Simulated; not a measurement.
## Electric field gradients in SeO2

The cell is a Materials Project structure (computed, not necessarily an observed phase), taken as it stands.

Space group Pbam (No. 55); a = 8.6763, b = 8.7726, c = 5.2078 Å.

| site | Wyckoff | site symmetry | x | y | z |
| --- | --- | --- | --- | --- | --- |
| Se1 | 4g | ..m | 0.7812 | 0.8644 | 0.0000 |
| Se3 | 4h | ..m | 0.8773 | 0.2133 | 0.5000 |
| O9 | 4h | ..m | 0.0651 | 0.1829 | 0.5000 |
| O10 | 4g | ..m | 0.6791 | 0.5477 | 0.0000 |
| O11 | 8i | 1 | 0.8699 | 0.3605 | 0.2498 |

One atom of each set is listed.

Method: Kohn–Sham DFT, PBE, plane waves and PAW, scalar-relativistic, 420 eV cutoff, Γ-centred 3×3×4 k-points, Fermi–Dirac smearing 0.02 eV.

Conventions: |V_zz| ≥ |V_yy| ≥ |V_xx|, η = (V_xx − V_yy)/V_zz, C_Q = eQV_zz/h.

¹⁷O: I = 5/2, Q = -25.58 mb. Q values from Pyykkö, Mol. Phys. 116, 1328 (2018).

```tsv
site	atoms	first shell	V_zz (10²¹ V/m²)	η	C_Q (MHz)
Se1	4	3 O at 1.64–1.85 Å	-35.4	0.21	–
Se3	4	3 O at 1.65–1.84 Å	-35.0	0.21	–
O9	4	1 Se at 1.65 Å	13.44	0.25	-8.31
O10	4	1 Se at 1.64 Å	13.42	0.24	-8.30
O11	8	2 Se at 1.84–1.85 Å, angle 123°	14.55	0.90	-9.00
```

At O9 and O10 V_zz points along its bond to Se (within 5°) in each case.

Se has no stable isotope with a ground-state quadrupole moment in the table, so no C_Q is given.

The largest force is 0.3 eV/Å, so the atoms aren't at the calculated equilibrium and relaxing them would move these values.

Time and hardware: the run behind this (24 atoms in its input) took 86 s of wall time on one thread of Arm Neoverse V1. Command: `dft run input.yaml --threads 1 --pin off --max-ram 2560MiB --backend cpu --events-out ev --progress --plain --runs-dir out`. The host was shared, so the time is rough. The program was a development build.
